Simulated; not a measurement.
## V: the effect of target pressure

Crystal: V.

```
CELL_PARAMETERS angstrom
2.60429 0.00000 0.00000
-1.30215 2.25538 0.00000
0.00000 0.00000 4.72334
ATOMIC_POSITIONS crystal
V 0.33333 0.66667 0.25000
V 0.66667 0.33333 0.75000
```

This isn't the form of V at room conditions, which is bcc.

Alike in all runs:

* Program: an electronic-structure code
* Task: relaxation of cell and atoms
* Functional: PBEsol
* Potentials or basis: all-electron LAPW, scalar-relativistic
* Basis error allowed: 0.001 eV/atom
* k mesh: 12 × 12 × 6
* Occupations: fermi-dirac, width 0.05 eV
* Spin: collinear spin, ferromagnetic start
* Starting moments: [2.0, 2.0] μB

Each run relaxes the cell or the atoms first.

| target pressure | relaxed volume (Å³/atom) |
| --- | --- |
| 0 GPa | 13.30 |
| 5 GPa | 12.97 |
| 10 GPa | ? |
| 20 GPa | 12.16 |
| 30 GPa | 11.73 |

Task: What does the run with target pressure 10 GPa give?

Result: Relaxed volume 12.67 Å³/atom.

Worked out: In Murnaghan's law V^(-B') rises as a straight line in P. The other rows fit best with B' = 3.5, V0 = 13.30 Å³/atom and B0 = 190 GPa, which gives 12.67 Å³/atom at 10 GPa, against the run's 12.67.

Caveats: the starting moments weren't kept; the volume moved by over 15 % (some runs).

Run times: 5 timed runs behind this (PBEsol cell relaxation; inputs of 2 atoms) needed 62 to 78 s of wall time each (median 65 s), on 2 threads of Arm Neoverse V1. Launch command: `dft run input.yaml --threads 2 --pin off --max-ram 6144MiB --backend cpu --events-out ev --progress --plain --runs-dir out`. The hosts were shared, and the program was a development build.
